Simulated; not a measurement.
La3In under changes of volume

One of the cells (33.358 Å³/atom); the others are scaled copies at fixed shape and fractional positions:

```xyz
4
Lattice="5.1100 0.0000 0.0000 0.0000 5.1100 0.0000 0.0000 0.0000 5.1100" Properties=species:S:1:pos:R:3 pbc="T T T"
La    2.5550    2.5550    0.0000
La    2.5550    0.0000    2.5550
La    0.0000    2.5550    2.5550
In    0.0000    0.0000    0.0000
```

* Program: an electronic-structure code
* Functional: PBE
* Potentials or basis: built-in PAW
* Cutoff: 420 eV (not typed: the program's choice for these potentials)
* k mesh: 5 × 5 × 5
* Occupations: fermi-dirac, width 0.05 eV
* Spin: no spin polarisation

| volume (Å³/atom) | energy over the lowest point (meV/atom) | pressure (GPa) |
| --- | --- | --- |
| 31.357 | 7.77 | 1.8 |
| 32.024 | 2.04 | 0.9 |
| 32.691 | 0.00 | 0.1 |
| 33.358 | ? | ? |
| 34.025 | 5.61 | -1.4 |
| 34.693 | 12.65 | -2.0 |
| 35.360 | 22.18 | -2.6 |

Task: What does the run at 33.358 Å³/atom give?

Result: Energy over the lowest point 1.30 meV/atom; pressure -0.7 GPa.

Worked out: A Birch-Murnaghan fit of order 3 (a polynomial in V^(-2/3)) to the other rows has its minimum at 32.76 Å³/atom with B0 = V·E''(V) = 39 GPa and B' = 3.9. It gives 1.29 meV/atom at 33.358 Å³/atom, against the run's 1.30, and -dE/dV = -0.7 GPa, against -0.7.

Energies are extrapolated to zero smearing.

Cost: 7 timed runs behind this (PBE single point; inputs of 4 atoms) needed 2.5 to 3.6 s of wall time each (median 2.8 s), on one thread of Intel Xeon at 2.3 GHz. Launch command: `dft run input.yaml --threads 1 --pin off --max-ram 3584MiB --backend cpu --events-out ev --progress --plain --runs-dir out`. The hosts were shared, so the times are rough. The program was a development build.
